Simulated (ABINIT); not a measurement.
**HfTe2: single point with LDA**

HfTe2:

```xyz
3
Lattice="3.9924 0.0000 0.0000 -1.9962 3.4575 0.0000 0.0000 0.0000 7.0324" Properties=species:S:1:pos:R:3 pbc="T T T"
Hf    0.0000    0.0000    0.0000
Te    1.9962    1.1525    5.2933
Te    0.0000    2.3050    1.7391
```

The cell is a database's computed one.

| Quantity | Value |
| --- | --- |
| Program | ABINIT 10.8.3 (patched build) |
| Task | single point |
| Functional | LDA |
| Potentials or basis | PseudoDojo NC SR LDA v0.4.1 standard |
| Cutoff | 925 eV |
| k mesh | 6 × 6 × 3 |
| Occupations | fermi-dirac, width 0.05 eV |
| Spin | no spin polarisation |

| Item | Value |
| --- | --- |
| Pressure | -4.5 GPa |
| Largest force | 0.271 eV/Å |
| Band gap on the k mesh | none (metal or under the smearing width) |
| Valence electrons inside the program's atomic spheres | Hf 8.36; Te 11.98 |

Forces in eV/Å, atoms in the order of the input:
```
Hf   0.000  0.000  0.000
Te   0.000  0.000  0.271
Te   0.000  0.000 -0.271
```

Stress tensor (GPa, compression positive):
```
-4.90  0.00  0.00
 0.00 -4.90  0.00
 0.00  0.00 -3.59
```

Levels at points of the mesh, in eV from the Fermi level:
| k point | band 20 | band 21 | band 22 | band 23 | band 24 | band 25 |
| --- | --- | --- | --- | --- | --- | --- |
| (0.00, 0.00, 0.00) | -0.21 | 0.30 | 0.30 | 0.81 | 0.83 | 0.83 |
| (0.50, 0.00, 0.00) | -2.31 | -2.20 | -1.27 | 0.09 | 2.25 | 2.26 |

Wall time 2.8 min on 1 thread of Intel(R) Xeon(R) Processor @ 2.70GHz (shared host), peak memory 0.12 GiB.

Caveat: the cutoff is short for stress, so the pressure is rough. Spin-orbit coupling is left out, which matters for the levels of Hf, Te.
